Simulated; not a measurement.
The system is InTe.

```
CELL_PARAMETERS angstrom
0.00000 3.08000 3.08000
3.08000 0.00000 3.08000
3.08000 3.08000 0.00000
ATOMIC_POSITIONS crystal
Te 0.50000 0.50000 0.50000
In 0.00000 0.00000 0.00000
```

- Program: an electronic-structure code
- Task: relaxation of cell and atoms
- Functional: PBEsol0
- Potentials or basis: built-in PAW
- Cutoff: 420 eV (not typed: the program's choice for these potentials)
- k mesh: 4 × 4 × 4
- Occupations: fermi-dirac, width 0.05 eV
- Spin: no spin polarisation

At the start: volume 29.22 Å³/atom.

Problem. How do energy, volume and symmetry change on relaxing?

Solution. It ends after 4 steps and the volume is 28.58 Å³/atom (-2.2 %); space group Fm-3m (No. 225, to 0.05 Å).

The path:
```csv
step,energy change (eV),largest force (eV/Å),volume (Å³)
1,0.0000,0.0000,58.44
2,-0.0041,0.0000,56.47
3,-0.0053,0.0000,57.16
4,-0.0050,0.0000,57.16
```

Final structure:
```
Te In
1.0
     0.00000    3.05735    3.05735
     3.05735    0.00000    3.05735
     3.05735    3.05735    0.00000
Te In
1 1
Cartesian
  3.0574 3.0574 3.0574
  0.0000 0.0000 0.0000
```

Caveat: the k mesh is coarse (spacing up to 0.44 Å⁻¹), so the values aren't converged, least of all with exact exchange; the plane-wave basis is chosen anew once the cell has moved, so the energies of steps on either side of that aren't comparable; the PAW data sets come from PBE, with cores solved anew for the run's functional, which leaves a small shift of forces and pressure.

Run time: the PBEsol0 cell relaxation behind this (2 atoms in its input) took 68 s of wall time on 2 threads of Arm Neoverse N1, with a peak memory of 0.85 GiB. Launch command: `dft run input.yaml --threads 2 --pin off --max-ram 5632MiB --backend cpu --events-out ev --progress --plain --runs-dir out`. The host was shared, so the time is rough. The program was a development build.
